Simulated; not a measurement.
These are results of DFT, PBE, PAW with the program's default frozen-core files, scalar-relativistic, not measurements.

Each compound is held at the geometry listed; prototypes and MP cells needn't be known phases (conventional cell, sites, settings):

GdNi: Cmcm, a = 3.76 Å, b = 10.33 Å, c = 4.24 Å, α = 90.00°, β = 90.00°, γ = 90.00°; Gd 4c (0.500 0.640 0.250), Ni 4c (0.500 0.929 0.250); COD 1523164, reported; 12×12×10 k mesh, smearing 0.08 eV, cell moment 14.4 μB from parallel starts
GdAg: Pm-3m, a = 3.66 Å, b = 3.66 Å, c = 3.66 Å, α = 90.00°, β = 90.00°, γ = 90.00°; Gd 1b (0.500 0.500 0.500), Ag 1a (0.000 0.000 0.000); COD 1509358, reported; 10×10×10 k mesh, smearing 0.03 eV, cell moment 7.1 μB from parallel starts
GdRh: Pm-3m, a = 3.44 Å, b = 3.44 Å, c = 3.44 Å, α = 90.00°, β = 90.00°, γ = 90.00°; Gd 1a (0.000 0.000 0.000), Rh 1b (0.500 0.500 0.500); COD 1523669, reported; 11×11×11 k mesh, smearing 0.03 eV, cell moment 7.0 μB from parallel starts
GdIn: Pm-3m, a = 3.83 Å, b = 3.83 Å, c = 3.83 Å, α = 90.00°, β = 90.00°, γ = 90.00°; Gd 1a (0.000 0.000 0.000), In 1b (0.500 0.500 0.500); COD 2310167, reported; 9×9×9 k mesh, smearing 0.05 eV, cell moment 7.2 μB from parallel starts
GdPd: Cmcm, a = 3.74 Å, b = 10.55 Å, c = 4.55 Å, α = 90.00°, β = 90.00°, γ = 90.00°; Gd 4c (0.500 0.640 0.250), Pd 4c (0.500 0.915 0.250); COD 1522695, reported; 9×9×7 k mesh, smearing 0.05 eV, cell moment 14.4 μB from parallel starts
Gd2SeO2: P-3m1, a = 3.87 Å, b = 3.87 Å, c = 6.85 Å, α = 90.00°, β = 90.00°, γ = 120.00°; Gd 2d (0.333 0.667 0.290), Se 1a (0.000 0.000 0.000), O 2d (0.333 0.667 0.620); COD 2310835, reported; 10×10×5 k mesh, smearing 0.05 eV, cell moment 14.0 μB from parallel starts
GdMg: Pm-3m, a = 3.82 Å, b = 3.82 Å, c = 3.82 Å, α = 90.00°, β = 90.00°, γ = 90.00°; Gd 1a (0.000 0.000 0.000), Mg 1b (0.500 0.500 0.500); COD 1522527, reported; 11×11×11 k mesh, smearing 0.05 eV, cell moment 7.6 μB from parallel starts

Semilocal functionals without a Hubbard term describe localised f shells poorly; where the shell is localised, the real material differs.

Semilocal functionals give too small gaps and can close them; gaps under 0.4 eV may also close off the mesh.

No spin–orbit coupling, which matters for the heavy atoms here.

The table gives the Bader charge on Gd.

```csv
compound,charge,gap
GdNi (Cmcm),?,none
GdAg (Pm-3m),+1.29 e,none
GdRh (Pm-3m),+1.31 e,none
GdIn (Pm-3m),+1.11 e,none
GdPd (Cmcm),+1.35 e,none
Gd2SeO2 (P-3m1),+1.95 e,1.37 eV
GdMg (Pm-3m),?,none
```

Q: Fill in "charge" for the row "GdNi (Cmcm)".

A: +1.16 e.

Q: Fill in "charge" for the row "GdMg (Pm-3m)".

A: +0.48 e.

Run times: 7 timed runs behind this (inputs of 2 to 5 atoms) took 24 s to 4 min of wall time each (median 37 s), on 1 to 2 threads (processor not recorded). The program was a development build.
